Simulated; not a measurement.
## KCdF3 (Pm-3m) under strain

KCdF3 (Pm-3m) from a database structure, relaxed with r2SCAN. It is cubic, Pm-3m (No. 221); a = 4.386 Å in the conventional setting, 16.87 Å³ an atom. K has 12 F at 3.10 Å; Cd has 6 F at 2.19 Å; F has 2 Cd at 2.19 Å and 4 K at 3.10 Å.

The axes x, y and z are those of this cell:
```
CELL_PARAMETERS angstrom
4.38568 0.00000 0.00000
0.00000 4.38568 0.00000
0.00000 0.00000 4.38568
ATOMIC_POSITIONS crystal
K 0.00000 0.00000 0.00000
Cd 0.50000 0.50000 0.50000
F 0.00000 0.50000 0.50000
F 0.50000 0.00000 0.50000
F 0.50000 0.50000 0.00000
```

Unstrained: PBE gives an indirect gap of 3.121 eV, from R to Γ; the least direct gap is 4.883 eV at Γ. The r2SCAN gap is indirect, 3.836 eV (R to Γ), below the direct gap of 5.692 eV at Γ. With HSE06 the valence top lies at R and the conduction bottom at Γ, 5.110 eV higher; the smallest vertical gap, at Γ, is 7.067 eV. Meshes: PBE 6×6×6, r2SCAN 6×6×6, HSE06 4×4×4. Strains are changes of length per length. After each strain the atoms were relaxed again with r2SCAN within the symmetry that the strain leaves, so tilts or polar shifts that break it weren't tested; points keep the names that they have in the unstrained zone. Spin-unpolarised throughout; all numbers are computed.

Changes of the least gap in eV (an overlap counts as a negative gap):
```tsv
strain	volume change (%)	space group	PBE	r2SCAN	HSE06	energy rise, r2SCAN (meV/atom)
uniaxial -2.49 % along x	-2.5	P4/mmm	-0.070	-0.077	-0.072	4.6
biaxial +1.87 % in x and y, z held	+3.8	P4/mmm	-0.071	-0.072	-0.081	5.6
uniaxial +5.66 % along z	+5.7	P4/mmm	-0.173	-0.182	-0.196	17.6
```

Uniaxial -2.49 % along x, other directions held. HSE06: the gap goes from 5.110 to 5.038 eV (-0.072 eV). Stress change with r2SCAN, compression positive: xx +3.69, yy +0.92, zz +0.92 GPa.

Biaxial +1.87 % in x and y, z held. HSE06: the gap goes from 5.110 to 5.029 eV (-0.081 eV). Stress change with r2SCAN, compression positive: xx -2.69, yy -2.69, zz -1.18 GPa.

Uniaxial +5.66 % along z, other directions held. HSE06: the gap goes from 5.110 to 4.914 eV (-0.196 eV). Stress change with r2SCAN, compression positive: xx -1.66, yy -1.66, zz -5.31 GPa.

Spin-orbit coupling is left out.

The meshes of the hybrids are coarse, so their gaps aren't converged to the digits shown.

Wall time of the runs with 5 atoms in the input: PBE single point (4 runs), 1.2 to 2 s each; r2SCAN single point (4 runs), 2.5 to 6.3 s each; HSE06 single point (4 runs), 26 to 38 s each. They ran on 4 threads of Arm Neoverse V1. Launch command: `dft run input.yaml --threads 4 --pin off --max-ram 4608MiB --backend cpu --events-out ev --progress --plain --runs-dir out`. This isn't a like-for-like benchmark. The hosts were shared, so the times are rough. The program was a development build.
